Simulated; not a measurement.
Runs of the program on LuSb. The structure is cubic, space group Fm-3m (No. 225). Conventional cell: a = 6.079 Å, b = 6.079 Å, c = 6.079 Å, α = 90.00°, β = 90.00°, γ = 90.00°. Around Lu (site symmetry m-3m) lie 6 Sb at 3.04 Å. Sb (site symmetry m-3m) is surrounded by 6 Lu at 3.04 Å. The cell is a database's computed one.

```csv
task,level,cell,k mesh,cutoff (eV),smearing,basis error allowed,gap on the mesh (eV),pressure (GPa),relaxed volume (Å³/atom)
single point,PBE,as given,8 × 8 × 8,221,gaussian 0.024 eV,0.001 eV/atom,none,0.5,-
relaxation of cell and atoms,PBE+D3(BJ),relaxed,8 × 8 × 8,-,fermi-dirac 0.05 eV,0.001 eV/atom,-,0.0,27.18
phonons,PBEsol,as given,6 × 6 × 6,239,fermi-dirac 0.05 eV,0.001 eV/atom,none,-,-
relaxation of cell and atoms,RPBE,relaxed,8 × 8 × 8,-,fermi-dirac 0.05 eV,0.001 eV/atom,-,0.0,29.20
single point,PBE,as given,8 × 8 × 8,221,gaussian 0.02 eV,0.001 eV/atom,none,0.5,-
elastic constants,LDA,as given,6 × 6 × 6,239,fermi-dirac 0.05 eV,0.001 eV/atom,none,-4.6,-
relaxation of cell and atoms,PBE,relaxed,8 × 8 × 8,-,fermi-dirac 0.05 eV,0.001 eV/atom,-,0.0,(a)
```

Alike in all rows: potentials or basis all-electron LAPW, scalar-relativistic; no spin polarisation.

**Question.** Estimate the missing entries.

**Answer.** (a) 28.30.

Caveats: the k mesh is thin for a metal, which can move the energy by tens of meV per atom (some runs); a metal's response needs a denser mesh (some runs); the cell is more than 3 GPa from zero pressure, which shifts response properties (some runs); elastic constants of metals need much finer meshes, so these are rough (some runs).

A k mesh can miss the band edges, and the runs leave out spin-orbit coupling on Lu, Sb.

A gap of «none» marks a metal or a gap under the smearing width.

Wall time of the runs: PBE single point (2 runs, 2 atoms), 5.8 to 7.7 s each; PBE cell relaxation (2 atoms), 15 s; PBE+D3(BJ) cell relaxation (2 atoms), 19 s; RPBE cell relaxation (2 atoms), 21 s; PBEsol phonon run, 26 s; LDA elastic-constant run (2 atoms), 38 s. They ran on one thread of Intel Xeon 6975P-C (Granite Rapids). Launch command: `dft run input.yaml --threads 1 --pin off --max-ram 3072MiB --backend cpu --events-out ev --progress --plain --runs-dir out`. This isn't a like-for-like benchmark. The hosts were shared, and the program was a development build.
